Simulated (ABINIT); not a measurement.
Crystal: Pb.

```
CELL_PARAMETERS angstrom
3.48000 0.00000 0.00000
-1.74000 3.01377 0.00000
0.00000 0.00000 5.59000
ATOMIC_POSITIONS crystal
Pb 0.66667 0.33333 0.75000
Pb 0.33333 0.66667 0.25000
```

This isn't the form of Pb at room conditions, which is fcc.

- Program: ABINIT 10.8.3 (patched build)
- Task: relaxation of cell and atoms
- Functional: BLYP
- Potentials or basis: JTH PAW PBE v2.0
- Cutoff: 707 eV
- k mesh: 7 × 7 × 4
- Occupations: fermi-dirac, width 0.05 eV
- Spin: no spin polarisation

At the start: pressure 7.8 GPa; volume 29.31 Å³/atom.

**Question.** Where does the relaxation end?

**Answer.** Over 8 steps the energy falls by 118.1 meV/atom and the volume is 34.99 Å³/atom (+19.4 %); space group P6_3/mmc (No. 194, to 0.05 Å).

Step by step:
| step | energy change (eV) | largest force (eV/Å) | pressure (GPa) | volume (Å³) |
| --- | --- | --- | --- | --- |
| 1 | 0.0000 | 0.0000 | 7.83 | 58.63 |
| 2 | -0.0624 | 0.0000 | 6.32 | 60.04 |
| 3 | -0.2200 | 0.0000 | 1.33 | 67.11 |
| 4 | -0.2321 | 0.0000 | 0.21 | 69.42 |
| 5 | -0.2335 | 0.0000 | -0.05 | 70.03 |
| 6 | -0.2350 | 0.0000 | -0.25 | 70.48 |
| 7 | -0.2360 | 0.0000 | -0.17 | 70.31 |
| 8 | -0.2362 | 0.0000 | -0.02 | 69.99 |

Final structure:
```cif
data_structure
_symmetry_space_group_name_H-M 'P 1'
_symmetry_Int_Tables_number 1
_cell_length_a 3.7545
_cell_length_b 3.7545
_cell_length_c 5.7328
_cell_angle_alpha 90.000
_cell_angle_beta 90.000
_cell_angle_gamma 120.000
_cell_volume 69.99
loop_
_atom_site_label
_atom_site_type_symbol
_atom_site_fract_x
_atom_site_fract_y
_atom_site_fract_z
_atom_site_occupancy
Pb1 Pb 0.66667 0.33333 0.75000 1
Pb2 Pb 0.33333 0.66667 0.25000 1
```

Caveat: the volume moved by over 15 %; the PAW data sets were made with another functional, which shifts forces and pressure a little.

Time and hardware: the BLYP cell relaxation behind this (2 atoms in its input) took 7 min of wall time on one thread of Arm Neoverse V1. Command: `abinit run.abi > log 2>&1`. The host was shared with other jobs, which can slow a run.
